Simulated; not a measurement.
**AlP: moving P off its site**

AlP, F-43m, a = 5.451 Å (as given, not relaxed at this level: -0.8 GPa). The program: LDA, PAW, 420 eV, Γ-centred 8×8×8 mesh on 2 atoms, Gaussian smearing 0.05 eV; no spin polarisation.

```xyz
2
Lattice="0.0000 2.7255 2.7255 2.7255 0.0000 2.7255 2.7255 2.7255 0.0000" Properties=species:S:1:pos:R:3 pbc="T T T"
Al    0.0000    0.0000    0.0000
P     4.0882    4.0882    4.0882
```

Atom 2 (P) moves by x along the unit vector (0.000, -0.707, -0.707), with its periodic images; all else is held. y is the free energy of the cell over the start, F the force along the path summed over the moved atoms. Symmetry makes y even in x.

```tsv
x (Å)	y (meV)	F (eV/Å)
-0.1000	?	?
-0.0500	12.57	0.50
0.0000	0.00	0.00
0.0125	0.78	-0.13
0.0250	3.14	-0.25
0.0375	7.07	-0.38
0.0625	19.64	-0.63
0.0750	28.29	-0.76
0.0875	38.53	-0.88
```

Problem. Fit y = c2 x² + c4 x⁴ to the energies of the other rows, give the force constant, and predict energy and force of the missing row.

Solution. Least squares on the rows shown. y = 5023.9 x² + 1086.5 x⁴. The force constant is 2 c2 = 10.0 eV/Å² (for all images moving together, not for a lone atom). With two atoms in a cubic cell this is the optical mode at Γ without the LO field: ω = 521.5 √(2 c2/μ) = 435 cm⁻¹ for μ = 14.42 u. The force −dy/dx at the missing row is 1.01 eV/Å (computed 1.01). At x = -0.1000 the fit asked for gives 50.35 meV. The run gave 50.35 meV, the same to the digits shown.

Cost: 9 runs of about 1.1 core-minutes in all, on AMD EPYC (Zen 3) (shared hosts).